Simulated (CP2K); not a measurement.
## Te: one setting at a time in CP2K

Simulated with CP2K 2026.2. This is a test of settings. The cell began as a database structure and was relaxed with r2SCAN+rVV10 in plane waves (unnamed code). All runs are without spin polarisation.

Space group P3_121 (No. 152), trigonal; a = 4.471 Å, c = 5.949 Å in the conventional setting, 34.33 Å³ an atom. Te is surrounded by 2 Te at 2.85 Å.

The base run uses PBE in the SZV-MOLOPT-SR basis.

```
&GLOBAL
 PROJECT run
 RUN_TYPE ENERGY_FORCE
 PRINT_LEVEL LOW
&END GLOBAL
&FORCE_EVAL
 METHOD QS
 STRESS_TENSOR ANALYTICAL
 &DFT
  BASIS_SET_FILE_NAME BASIS_MOLOPT
  POTENTIAL_FILE_NAME GTH_POTENTIALS
  &QS
   EXTRAPOLATION USE_GUESS
  &END QS
  &MGRID
   CUTOFF 350
   REL_CUTOFF 50
  &END MGRID
  &XC
   &XC_FUNCTIONAL PBE
   &END XC_FUNCTIONAL
  &END XC
  &KPOINTS
   SCHEME MONKHORST-PACK 5 5 3
   SYMMETRY F
   FULL_GRID F
  &END KPOINTS
  &SCF
   ADDED_MOS 9
   EPS_SCF 1e-6
   MAX_SCF 80
   &DIAGONALIZATION
   &END DIAGONALIZATION
   &MIXING
    METHOD BROYDEN_MIXING
    ALPHA 0.3
   &END MIXING
   &SMEAR
    METHOD FERMI_DIRAC
    ELECTRONIC_TEMPERATURE [K] 232
   &END SMEAR
   &PRINT
    &ITERATION_INFO
    &END ITERATION_INFO
   &END PRINT
  &END SCF
  &PRINT
   &BAND_STRUCTURE
    FILE_NAME bands.bs
    ADDED_MOS 6
    &KPOINT_SET
     UNITS B_VECTOR
     SPECIAL_POINT 0.00000000 0.00000000 0.00000000
     NPOINTS 0
    &END KPOINT_SET
    &KPOINT_SET
     UNITS B_VECTOR
     SPECIAL_POINT 0.50000000 0.00000000 0.00000000
     NPOINTS 0
    &END KPOINT_SET
    &KPOINT_SET
     UNITS B_VECTOR
     SPECIAL_POINT 0.33333333 0.33333333 0.00000000
     NPOINTS 0
    &END KPOINT_SET
    &KPOINT_SET
     UNITS B_VECTOR
     SPECIAL_POINT 0.00000000 0.00000000 0.50000000
     NPOINTS 0
    &END KPOINT_SET
    &KPOINT_SET
     UNITS B_VECTOR
     SPECIAL_POINT 0.50000000 0.00000000 0.50000000
     NPOINTS 0
    &END KPOINT_SET
    &KPOINT_SET
     UNITS B_VECTOR
     SPECIAL_POINT 0.33333333 0.33333333 0.50000000
     NPOINTS 0
    &END KPOINT_SET
    &KPOINT_SET
     UNITS B_VECTOR
     SPECIAL_POINT 0.33333300 0.33333300 0.47005200
     NPOINTS 0
    &END KPOINT_SET
   &END BAND_STRUCTURE
  &END PRINT
 &END DFT
 &SUBSYS
  &CELL
   A 4.47125769 0.00000000 0.00000000
   B -2.23562885 3.87222275 0.00000000
   C 0.00000000 0.00000000 5.94874704
  &END CELL
  &COORD
   SCALED
   Te 0.26419207 -0.00000000 0.33333333
   Te -0.00000000 0.26419207 0.66666667
   Te 0.73580793 0.73580793 0.00000000
  &END COORD
  &KIND Te
   BASIS_SET SZV-MOLOPT-SR-GTH
   POTENTIAL GTH-PBE
  &END KIND
 &END SUBSYS
 &PRINT
  &STRESS_TENSOR
  &END STRESS_TENSOR
  &FORCES
  &END FORCES
 &END PRINT
&END FORCE_EVAL
```

Command: `cp2k.psmp -i run.inp`. It took 4 s on 2 threads of Arm Neoverse N1, on a shared host, peak memory 0.25 GiB.

It converged with a gap of 0.18 eV and a pressure of 9.13 GPa (positive in compression). Pressures on CP2K's grid carry noise of some tenths of a GPa.

Each further run moved one setting: ALPHA (mixing weight); CUTOFF (density grid cutoff in Ry); XC_FUNCTIONAL (functional, with the PBE potentials kept); KPOINTS (Monkhorst-Pack mesh); EPS_SCF (SCF threshold); REL_CUTOFF (grid cutoff relative to the Gaussians, in Ry). Changes are from the base run, which isn't itself converged in every setting; energies of another Hamiltonian, functional, basis or charge aren't compared, and those at a high electronic temperature are mostly its entropy term. CP2K's gap is over the listed points.

| setting | how it ended | gap change (eV) | energy change (meV/atom) | pressure change (GPa) | time (s) |
| --- | --- | --- | --- | --- | --- |
| ALPHA = 0.6 | converged | 0.00 | 0.0 | 0.00 | 4.1 |
| CUTOFF = 280 | converged | 0.00 | 0.0 | 0.00 | 3.5 |
| XC_FUNCTIONAL = PADE | converged | -0.07 | – | -1.91 | 3.4 |
| KPOINTS = 7x7x7 | converged | 0.00 | -1.1 | -0.02 | 5.8 |
| EPS_SCF = 1e-9 | converged | 0.00 | 0.0 | 0.00 | 6.5 |
| REL_CUTOFF = 10 (poor on purpose) | converged | 0.21 | -242.2 | 5.27 | 4 |

ALPHA = 0.6 changes nothing that matters here. CUTOFF = 280 changes nothing that matters here. EPS_SCF = 1e-9 changes nothing that matters here.

No spin-orbit coupling is included; it can move band edges with weight on the heavy atoms by tenths of an eV.
